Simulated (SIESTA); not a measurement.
**TlI under changes of volume**

One of the cells (36.991 Å³/atom); the others are scaled copies at fixed shape and fractional positions:

```xyz
2
Lattice="4.1980 0.0000 0.0000 0.0000 4.1980 0.0000 0.0000 0.0000 4.1980" Properties=species:S:1:pos:R:3 pbc="T T T"
Tl    0.0000    0.0000    0.0000
I     2.0990    2.0990    2.0990
```

```yaml
Program: SIESTA 5.4.2
Functional: LDA
Potentials_or_basis: PseudoDojo 0.4 standard (LDA files)
Basis: DZP (energy shift 0.003 Ry; two zetas on semicore shells)
Grid_cutoff: 500 Ry
Energy_shift: 0.003 Ry
k_mesh: 6 × 6 × 6
Occupations: fermi-dirac, width 0.05 eV
Spin: no spin polarisation
```

| volume (Å³/atom) | energy over the lowest point (meV/atom) | pressure (GPa) | gap on the mesh (eV) |
| --- | --- | --- | --- |
| 34.772 | 0.00 | -0.7 | 1.25 |
| 35.511 | 4.37 | -1.2 | 1.33 |
| 36.251 | 11.03 | -1.7 | 1.40 |
| 36.991 | ? | ? | ? |
| 37.731 | 30.17 | -2.4 | 1.54 |
| 38.471 | 42.14 | -2.7 | 1.59 |
| 39.211 | 55.44 | -3.0 | 1.65 |

**Question.** What does the run at 36.991 Å³/atom give?

**Answer.** Energy over the lowest point 19.71 meV/atom; pressure -2.1 GPa; gap on the mesh 1.47 eV.

Worked out: A Birch-Murnaghan fit of order 3 (a polynomial in V^(-2/3)) to the other rows has its minimum at 33.96 Å³/atom, just outside them, with B0 = V·E''(V) = 30 GPa and B' = 5.2. It gives 19.72 meV/atom at 36.991 Å³/atom, against the run's 19.71, and -dE/dV = -2.1 GPa, against -2.1. A parabola through the other rows of the gap, of slope 3.31 eV per unit of ln V there, gives 1.47 eV, against the run's 1.47.

Energies are extrapolated to zero smearing.

Caveats: spin-orbit coupling is left out, which as a rule narrows the gap of such compounds by several tenths of an eV; the basis of atomic orbitals isn't converged, which shifts pressures, moduli and gaps.

A mesh can miss the band edges.

Timing: 7 timed runs behind this (LDA single point; inputs of 2 atoms) took 28 to 34 s of wall time each (median 31 s), on one thread of Arm Neoverse V2. Launch command of the longest: `siesta < TlI.fdf > TlI.out 2>&1`. The hosts were shared with other jobs, which can slow a run.
